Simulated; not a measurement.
## A series in displacement on InSe

All atoms of one element of a crystal moved along a line, all else fixed, by plane-wave density functional theory with PAW datasets, the gap read on the k mesh, zero where bands cross the Fermi level. The results are calculated, by an electronic-structure code.

The cell before atoms are moved (space group R3m, No. 160):
```
CELL_PARAMETERS angstrom
2.00000 1.15470 8.31670
-2.00000 1.15470 8.31670
0.00000 -2.30940 8.31670
ATOMIC_POSITIONS crystal
In 0.00000 0.00000 0.00000
In 0.11220 0.11220 0.11220
Se 0.61550 0.61550 0.61550
Se 0.83000 0.83000 0.83000
```

Settings of every row: functional PBE; dispersion D3(BJ); spin none; wave cutoff 300 eV; k mesh 6x6x6; occupations gaussian; smearing width 0.03 eV; k shift 0x0x0; start as given; moved element Se; direction 0, 0, 1 Cartesian unit vector.

Limits: coarse k mesh; cutoff under the advised one; reference crystal is not relaxed; semilocal functionals tend to give too small a gap; no spin-orbit coupling, which shifts gaps with heavier elements (InSe).

```
row  displacement (Å)  gap on mesh (eV)
  1              -0.2             0.227
  2             -0.15             0.292
  3              -0.1                 ?
  4             -0.05             0.378
  5                 0             0.389
  6              0.05             0.374
  7               0.1             0.336
  8              0.15             0.277
  9             0.175             0.241
 10               0.2             0.201
```

Question: what gap on mesh should row 3 give?

Worked fit of gap on mesh. Take t = displacement, in Å. The shown rows have t = -0.2, -0.15, -0.05, 0, 0.05, 0.1, 0.15, 0.175, 0.2. Least squares give gap on mesh = 0.3863 − 0.0606 × t − 4.368 × t² eV; a straight line predicts inner rows, each left out in turn, worse (root mean square 0.066 against 0.0035 eV). The rows lie off it by 0.003, -0.005, 0.000, 0.003, 0.002, -0.001, -0.002, -0.001, 0.002 (root mean square 0.0025 eV). The withheld row has t = -0.1, so the fit gives 0.3863 − 0.0606 × (-0.1) − 4.368 × (-0.1)² = 0.349 eV.

The calculation gave 0.345 eV. The fit lies 0.004 eV (1.2 % of the value, 2.1 % of the column's range) above it; its largest miss of a shown row is 0.005 eV.
